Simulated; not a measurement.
Method: DFT PBE, scalar-relativistic, plane waves, PAW. Settings: cutoff 420 eV, Γ-centred meshes spaced at most about 0.3 Å⁻¹ (2π included), Gaussian smearing. No spin polarisation.

Temperature and zero-point effects are left out.

Problem. Which of these relaxed structures of SiS2 is the lowest in energy?
A.

```
CELL_PARAMETERS angstrom
8.72805 0.00000 0.00000
0.00000 8.72805 0.00000
0.00000 0.00000 7.86893
ATOMIC_POSITIONS crystal
Si 0.00000 0.26255 0.61865
Si 0.26255 0.00000 0.38135
Si 0.73745 0.00000 0.38135
Si 0.00000 0.73745 0.61865
Si 0.00000 0.00000 0.00000
S 0.21541 0.21541 0.50000
S 0.78458 0.21541 0.50000
S 0.00000 0.50000 0.53974
S 0.00000 0.22886 0.88778
S 0.50000 0.00000 0.46026
S 0.21541 0.78458 0.50000
S 0.22886 0.00000 0.11222
S 0.78458 0.78458 0.50000
S 0.77114 0.00000 0.11222
S 0.00000 0.77114 0.88778
```

B.

```
CELL_PARAMETERS angstrom
6.79560 0.00000 0.00000
0.00000 5.74861 0.00000
-0.82240 0.00000 6.93299
ATOMIC_POSITIONS crystal
Si 0.85814 0.77462 0.54523
Si 0.14186 0.27462 0.45477
Si 0.46021 0.96758 0.15346
Si 0.53979 0.46758 0.84654
S 0.91463 0.52118 0.33334
S 0.08536 0.02118 0.66666
S 0.62352 0.00775 0.43537
S 0.82869 0.61312 0.82234
S 0.17131 0.11312 0.17766
S 0.37648 0.50775 0.56463
S 0.38660 0.61580 0.07100
S 0.61340 0.11580 0.92900
```

Solution. B. The other, A, lies 126 meV/atom higher. Forms: B P2_1; A P-4m2. Counting S atoms around Si (those within 1.25 times the shortest such distance or 1.15 times the sum of covalent radii): B has Si 4; A has Si 4. Origin: A, invented; B, invented, then shaken at random and relaxed again. Shaken at random and relaxed again, A falls into a cell with space group P1 (No. 1), 111 meV/atom lower, so it is a saddle point or a shallow minimum. The lowest form computed isn't among them: it has space group Ibam (No. 72), 33.0 Å³/atom, is reached from a cell as deposited in COD and lies 142 meV/atom below the best shown.

Cells without such a test can be saddle points. Some candidate types were left out of the draw beforehand, so a known form may be missing.
